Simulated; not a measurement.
**Be4B: properties at the relaxed cell**

An exercise on one series of results from a longer session: the logs are not shown, and one member is left open.

Computed with an electronic-structure code (DFT PBE, scalar-relativistic, plane waves, PAW, unless a step's input says otherwise).

## The system as given

It takes space group P4/nmm (No. 129, tetragonal). The conventional cell has a = 3.345 Å, b = 3.345 Å, c = 7.017 Å, α = 90.00°, β = 90.00°, γ = 90.00°. Be (site symmetry -4m2) has 4 B at 2.05 Å and 2 Be at 2.14 Å as nearest neighbours. Around Be (site symmetry 4mm) lie 12 Be at 2.08 to 2.38 Å and 1 B at 2.19 Å. Be (site symmetry 2mm) has 2 B at 1.92 Å and 3 Be at 2.08 to 2.14 Å as nearest neighbours. B (site symmetry 4mm) is surrounded by 9 Be at 1.92 to 2.19 Å.

Coordinates:

```cif
data_structure
_symmetry_space_group_name_H-M 'P 1'
_symmetry_Int_Tables_number 1
_cell_length_a 3.3451
_cell_length_b 3.3451
_cell_length_c 7.0173
_cell_angle_alpha 90.000
_cell_angle_beta 90.000
_cell_angle_gamma 90.000
_cell_volume 78.52
loop_
_atom_site_label
_atom_site_type_symbol
_atom_site_fract_x
_atom_site_fract_y
_atom_site_fract_z
_atom_site_occupancy
Be1 Be 0.00000 0.00000 0.00000 1
Be2 Be 0.50000 0.50000 0.00000 1
Be3 Be 0.00000 0.50000 0.48089 1
Be4 Be 0.50000 0.00000 0.51911 1
Be5 Be 0.00000 0.00000 0.30427 1
Be6 Be 0.50000 0.50000 0.30427 1
Be7 Be 0.50000 0.50000 0.69573 1
Be8 Be 0.00000 0.00000 0.69573 1
B1 B 0.00000 0.50000 0.16874 1
B2 B 0.50000 0.00000 0.83126 1
```

It is the result of an earlier relaxation at this level (volume 7.85 Å³/atom; gap on the mesh: none (metal)).

The first run:

Contents of input.yaml:

```yaml
crystal:
  lattice:
    - [3.3451345506, 0.0, 0.0]
    - [0.0, 3.3451345506, 0.0]
    - [0.0, 0.0, 7.0172856865]
  atoms:
    - { symbol: Be, position: [0.0, 0.0, 0.0] }
    - { symbol: Be, position: [0.5, 0.5, 0.0] }
    - { symbol: Be, position: [0.0, 0.5, 0.4808919263] }
    - { symbol: Be, position: [0.5, 0.0, 0.5191080737] }
    - { symbol: Be, position: [0.0, 0.0, 0.3042734694] }
    - { symbol: Be, position: [0.5, 0.5, 0.3042734694] }
    - { symbol: Be, position: [0.5, 0.5, 0.6957265306] }
    - { symbol: Be, position: [0.0, 0.0, 0.6957265306] }
    - { symbol: B, position: [0.0, 0.5, 0.1687435334] }
    - { symbol: B, position: [0.5, 0.0, 0.8312564666] }
basis:
  ecutwfc: 420
kpoints:
  mp_grid: { grid: [10, 10, 6] }
hamiltonian:
  xc: pbesol
scf:
  occupations: { method: gaussian, width: 0.1 }
output:
  forces: true
  stress: true
  eigenvalues: true
relax:
  adjacent_minimum: "off"
  f_tol: 0.005
  max_steps: 50
  cell: { stress_tol: 0.05 }
```

Command:

```console
dft run input.yaml --threads 2 --pin off --max-ram 5120MiB --backend cpu --events-out ev --progress --plain --runs-dir out
```

Steps of the session up to this table: The cell under PBEsol; Relaxing with PBE+D3(BJ); The cell under LDA; Relaxing with r2SCAN.

One of the session's tables, all rows but one given; the rest of the session is left out.

It belongs to the step «Relaxed cells side by side». 

| functional | a (Å) | b (Å) | c (Å) | volume (Å³/atom) |
| --- | --- | --- | --- | --- |
| PBE | 3.345 | 3.345 | 7.017 | 7.85 |
| PBEsol | ? | ? | ? | ? |
| PBE+D3(BJ) | 3.290 | 3.290 | 6.905 | 7.48 |
| LDA | 3.299 | 3.299 | 6.910 | 7.52 |
| r2SCAN | 3.345 | 3.345 | 7.016 | 7.85 |

Estimate the missing values for PBEsol.

As computed: a (Å): 3.334; b (Å): 3.334; c (Å): 6.995; volume (Å³/atom): 7.78. In the column «a (Å)» it lies between LDA (3.299) and PBE (3.345).

Wall time of the runs with 10 atoms in the input, where recorded: PBEsol cell relaxation, 19 s; PBE cell relaxation, 23 s; LDA cell relaxation, 24 s; PBE+D3(BJ) cell relaxation, 27 s; r2SCAN cell relaxation, 41 s. They ran on 2 threads of Arm Neoverse V1. The times give a sense of scale, and aren't a controlled comparison. The hosts were shared, so the times are rough. The program was a development build.
